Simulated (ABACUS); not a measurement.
## MnSe: equation of state with PBE

MnSe:

```
Se Mn
1.0
     0.00000    2.91000    2.91000
     2.91000    0.00000    2.91000
     2.91000    2.91000    0.00000
Se Mn
1 1
Direct
  0.75000 0.75000 0.75000
  0.00000 0.00000 0.00000
```

```yaml
Program: ABACUS 3.10.1
Task: equation of state
Functional: PBE
Potentials_or_basis: PseudoDojo NC SR 0.4.1 PBE standard
Cutoff: 1361 eV
Density_cutoff: 5442 eV
Basis: DZP LCAO (the cutoffs set its grid)
k_mesh: 8 × 8 × 8
Occupations: fermi-dirac, width 0.05 eV
Spin: collinear spin, ferromagnetic start
Starting_moments: "[0.0, 4.0] μB"
Orbital_files: Se Se_confined-atom_7au_2s2p2d.orb, Mn Mn_confined-atom_7au_3s2p2d1f.orb
Radial_cutoff_of_the_potentials_pseudo_rcut: 10 bohr
SCF_threshold_on_the_density: 1e-07
Max_SCF_steps: 100
Eigensolver: genelpa
Mixing: broyden
Mixing_share: 0.4
Symmetry_key: 1
```

```
Equilibrium volume : 26.53 Å³/atom (rough: see the caveat)
Bulk modulus       : 49 GPa (rough)
```

Energy against volume, from the lowest point:
| volume (Å³/atom) | energy (meV/atom) |
| --- | --- |
| 23.164 | 74.60 |
| 23.656 | 52.66 |
| 24.149 | 35.11 |
| 24.642 | 21.32 |
| 25.135 | 10.74 |
| 25.628 | 3.79 |
| 26.121 | 0.00 |

All runs of the series together: 99 s on 4 threads of Intel(R) Xeon(R) CPU @ 2.60GHz (Ice Lake) (shared host).

Caveat: the atomic orbitals were generated for these runs and aren't a published set; the fit is doubtful: noisy points or a state that changes with volume; the minimum lies near or beyond the end of the volumes run; the basis of atomic orbitals isn't converged, which shifts pressures, moduli and gaps.
